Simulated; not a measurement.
Strain and the gap of MgSe (F-43m)

MgSe (F-43m) from a database structure, relaxed with r2SCAN in a plane-wave code. It is cubic, F-43m (No. 216); conventional cell a = 5.947 Å, 26.29 Å³ an atom. Mg is surrounded by 4 Se at 2.58 Å; Se is surrounded by 4 Mg at 2.58 Å.

The axes x, y and z are those of this cell:
```
CELL_PARAMETERS angstrom
0.00000 2.97354 2.97354
2.97354 0.00000 2.97354
2.97354 2.97354 0.00000
ATOMIC_POSITIONS crystal
Mg 0.00000 0.00000 0.00000
Se 0.25000 0.25000 0.25000
```

Unstrained: PBE gives a direct gap of 2.647 eV at Γ. The r2SCAN gap is direct at Γ: 3.334 eV. The HSE06 gap is direct at Γ: 3.620 eV. Meshes: PBE 8×8×8, r2SCAN 8×8×8, HSE06 6×6×6. Strains are changes of length per length, and xy shears are angles. After each strain the atoms were relaxed again with r2SCAN within the symmetry that the strain leaves, so tilts or polar shifts that break it weren't tested; points keep the names that they have in the unstrained zone. Calculated for a static, non-magnetic cell.

Changes of the least gap in eV (an overlap counts as a negative gap):
```
                                                       strain  volume change (%)  space group     PBE  r2SCAN   HSE06  G0W0@PBE (mesh)  energy rise, r2SCAN (meV/atom)
epitaxial -1.67 % in the xy plane, free normal strain +2.21 %               -1.2        I-4m2  +0.004  +0.008  +0.008            +0.01                             2.3
                                     uniaxial +1.87 % along x               +1.9        I-4m2  -0.099  -0.106  -0.107            -0.11                             1.8
                            isotropic +2.41 % on every length               +7.4        F-43m  -0.300  -0.324  -0.328            -0.36                            19.8
                 xy shear, engineering strain (angle) +2.38 %                0.0         Imm2  -0.078  -0.081  -0.081            -0.08                             1.2
```
Unstrained, G0W0@PBE with 219 empty bands, a screening cutoff of 150 eV and a 4×4×4 mesh gives 4.10 eV on its mesh; the band count follows the volume. No extrapolation in bands, cutoff or mesh was made for G0W0.

Epitaxial -1.67 % in the xy plane, free normal strain +2.21 %. HSE06: the gap goes from 3.620 to 3.628 eV (+0.008 eV); with r2SCAN the top three valence levels at Γ, degenerate before, become 2+1 from the top over 119 meV. Stress change with r2SCAN, compression positive: xx +0.85, yy +0.85, zz 0.00 GPa.

Uniaxial +1.87 % along x, other directions held. HSE06: the gap goes from 3.620 to 3.513 eV (-0.107 eV); with r2SCAN the top three valence levels at Γ, degenerate before, become 2+1 from the top over 54 meV. Stress change with r2SCAN, compression positive: xx -1.16, yy -0.76, zz -0.76 GPa.

Isotropic +2.41 % on every length. HSE06: the gap goes from 3.620 to 3.292 eV (-0.328 eV). Stress change with r2SCAN, compression positive: xx -3.07, yy -3.07, zz -3.07 GPa. For HSE06, dE_g/d ln V = -4.6 eV over this step.

Xy shear, engineering strain (angle) +2.38 %. HSE06: the gap goes from 3.620 to 3.539 eV (-0.081 eV); with r2SCAN the top three valence levels at Γ, degenerate before, become 1+1+1 from the top over 146 meV. Stress change with r2SCAN, compression positive: xx 0.00, yy 0.00, zz -0.01, xy -0.63 GPa.

The runs are scalar-relativistic, without spin-orbit coupling.

The meshes of the hybrids are coarse, so their gaps aren't converged to the digits shown.

The splittings at Γ are without spin-orbit coupling, which regroups them where it is of like size or larger.

Run times: 20 timed runs behind this (inputs of 2 atoms) needed 0.79 to 63 s of wall time each (median 11 s), on 4 threads of Arm Neoverse V2. Of these: PBE single point (5 runs), 0.79 to 1.9 s each; r2SCAN single point (5 runs), 1.9 to 4.8 s each; HSE06 single point (5 runs), 21 to 32 s each. Launch command: `dft run input.yaml --threads 4 --pin off --max-ram 4608MiB --backend cpu --events-out ev --progress --plain --runs-dir out`. This isn't a like-for-like benchmark. The hosts were shared with other jobs. The program was a development build.
